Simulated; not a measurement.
Write the native input for the program that does the following.

```yaml
Task: single point
Functional: PBEsol
Potentials_or_basis: built-in PAW
Cutoff: "420 eV (not typed: the program's choice for these potentials)"
k_mesh: 5 × 5 × 5
Occupations: fermi-dirac, width 0.05 eV
Spin: collinear spin, ferromagnetic start
Starting_moments: "[0.0, 3.0, 0.0, 0.0, 0.0] μB"
Hubbard_terms: Fe d U = 8 eV
Hubbard_projectors: ortho-atomic (the default)
Double_counting: fll (the default)
```

SrFeO3:

```
Sr Fe O
1.0
     3.82881    0.00000    0.00000
     0.00000    3.82881    0.00000
     0.00000    0.00000    3.82881
Sr Fe O
1 1 3
Direct
  0.00000 0.00000 0.00000
  0.50000 0.50000 0.50000
  0.50000 0.50000 0.00000
  0.50000 0.00000 0.50000
  0.00000 0.50000 0.50000
```

The cell is a database's computed one.

The input as run:

input.yaml

```yaml
crystal:
  lattice:
    - [3.8288137933, 0.0, 0.0]
    - [0.0, 3.8288137933, 0.0]
    - [0.0, 0.0, 3.8288137933]
  atoms:
    - { symbol: Sr, position: [0.0, 0.0, 0.0] }
    - { symbol: Fe, position: [0.5, 0.5, 0.5], spin: 3.0 }
    - { symbol: O, position: [0.5, 0.5, 0.0] }
    - { symbol: O, position: [0.5, 0.0, 0.5] }
    - { symbol: O, position: [0.0, 0.5, 0.5] }
hamiltonian:
  xc: pbesol
  pseudopotentials: { kind: paw }
  hubbard: { sites: [{ species: Fe, l: d, u_eff: 8.0 }] }
magnetization:
  spin_polarized: true
kpoints:
  mp_grid: { grid: [5, 5, 5] }
scf:
  occupations: { method: fermi_dirac, width: 0.05 }
output:
  forces: true
  stress: true
  eigenvalues: true
```

Potentials or basis: built-in PAW.

The run is started by

```console
$ dft run input.yaml --threads 2 --pin off --max-ram 5632MiB --backend cpu --events-out ev --progress --plain --runs-dir out
```

Results of the run:

```json
{"Pressure": "7.0 GPa", "Band gap on the k mesh": "none (metal or under the smearing width)", "Net moment": "4.24 μB per cell", "Absolute moment": "4.52 μB per cell", "Site moments": "Sr +0.01; Fe +3.73; O +0.02 μB"}
```

Caveat: the magnetic or orbital state may not be the lowest; the pressure holds a Pulay correction of +0.7 GPa for the finite cutoff; a cell with one magnetic atom can't hold antiferromagnetic order, which such compounds often take; the PAW data sets come from PBE, with cores solved anew for the run's functional, which leaves a small shift of forces and pressure.

Wall time 3.2 s on 2 threads of Intel(R) Xeon(R) Platinum 8259CL CPU @ 2.50GHz (Skylake/Cascade Lake) (shared host), peak memory 0.42 GiB.
